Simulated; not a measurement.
## C: the effect of functional

The system is C.

```
CELL_PARAMETERS angstrom
2.11304 -1.22004 0.00000
2.11304 1.22004 0.00000
-1.36981 0.00000 3.47932
ATOMIC_POSITIONS crystal
C 0.16664 0.16664 0.99991
C 0.83336 0.83336 0.00009
```

This is a stacking variant of graphite.

The cell isn't the ideal one: volume scaled by 0.98.

Alike in all runs:

| Property | Result |
| --- | --- |
| Program | unnamed code |
| Task | single point |
| Potentials or basis | all-electron LAPW, scalar-relativistic |
| Basis error allowed | 0.001 eV/atom |
| k mesh | 13 × 13 × 8 |
| Occupations | fermi-dirac, width 0.05 eV |
| Spin | no spin polarisation |

Question: One run gave: gap on the mesh 0.92 eV; pressure 6.5 GPa. Which functional did it use?
A. LDA
B. r2SCAN
C. PBEsol

Answer: C.

```csv
functional,cutoff,gap on the mesh (eV),pressure (GPa)
LDA,539 eV (chosen from the basis error),0.91,1.5
PBEsol,536 eV (chosen from the basis error),0.92,6.5
r2SCAN,535 eV (chosen from the basis error),1.00,5.4
```

Caveats: an odd mesh through Γ misses points on the zone boundary, where band edges often lie; this functional lacks dispersion, which binds the layers, so the pressure and a relaxed spacing across them are unreliable (some runs).

Runs at the PBE level aren't shown here.

Wall-clock times with 2 atoms in the input: r2SCAN single point, 61 s; PBEsol single point, 75 s; LDA single point, 82 s. They ran on one thread of Intel Xeon at 2.5 GHz (Skylake/Cascade Lake). Each time covers all that its run computed. The hosts were shared, and the program was a development build.
